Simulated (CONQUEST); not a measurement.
Wanted: the native input for a CONQUEST 1.3 run.

```
Task                : single point
Functional          : PBE
Potentials or basis : PseudoDojo NC PBE, DZP, grid cutoff 150 Ha
k mesh              : 5 × 5 × 5
Occupations         : fermi-dirac, width 0.05 eV
Spin                : no spin polarisation
Solver              : diagonalisation
SCF tolerance       : 1e-06
```

Ti3Sb:

```xyz
8
Lattice="5.2183 0.0000 0.0000 0.0000 5.2183 0.0000 0.0000 0.0000 5.2183" Properties=species:S:1:pos:R:3 pbc="T T T"
Sb    2.6092    2.6092    2.6092
Sb    0.0000    0.0000    0.0000
Ti    0.0000    1.3046    2.6092
Ti    0.0000    3.9137    2.6092
Ti    2.6092    0.0000    1.3046
Ti    2.6092    0.0000    3.9137
Ti    3.9137    2.6092    0.0000
Ti    1.3046    2.6092    0.0000
```

These files were run (other wordings do the same):

Conquest_input

```
IO.Title Ti3Sb
IO.Coordinates coords.dat
IO.FractionalAtomicCoords T
IO.Iprint 2
IO.Iprint_init 1
General.NumberOfSpecies 2
General.PseudopotentialType hamann
AtomMove.TypeOfRun static
AtomMove.FullStress T
Grid.GridCutoff 150
DM.SolutionMethod diagon
Diag.MPMesh T
Diag.GammaCentred T
Diag.MPMeshX 5
Diag.MPMeshY 5
Diag.MPMeshZ 5
Diag.kT 0.00183747
minE.SCTolerance 1e-6
SC.MaxIters 100
IO.AtomChargeOutput T
IO.DumpChargeDensity T
IO.DumpESPot T
%block ChemicalSpeciesLabel
1 121.750 Sb
2 47.880 Ti
%endblock
```

coords.dat

```
    9.8611578361     0.0000000000     0.0000000000
    0.0000000000     9.8611578361     0.0000000000
    0.0000000000     0.0000000000     9.8611578361
8
  0.5000000000   0.5000000000   0.5000000000 1 T T T
  0.0000000000   0.0000000000   0.0000000000 1 T T T
  0.0000000000   0.2500000000   0.5000000000 2 T T T
  0.0000000000   0.7500000000   0.5000000000 2 T T T
  0.5000000000   0.0000000000   0.2500000000 2 T T T
  0.5000000000   0.0000000000   0.7500000000 2 T T T
  0.7500000000   0.5000000000   0.0000000000 2 T T T
  0.2500000000   0.5000000000   0.0000000000 2 T T T
```

Potentials or basis: PseudoDojo NC PBE, DZP, grid cutoff 150 Ha.

Launch:

```sh
$ OMP_NUM_THREADS=1 Conquest
```

It gave:

| Property | Result |
| --- | --- |
| Pressure | 1.9 GPa |
| Band gap on the k mesh | none (metal or under the smearing width) |
| Mulliken charges | Sb -0.50; Ti +0.17 e |

Caveat: Mulliken charges move with the basis; the basis of atomic orbitals isn't converged, which shifts pressures, moduli and gaps.

Run time: 2.2 min on 1 thread of AMD EPYC 9R45 96-Core Processor (Zen 5) (shared host), peak memory 3 GiB.
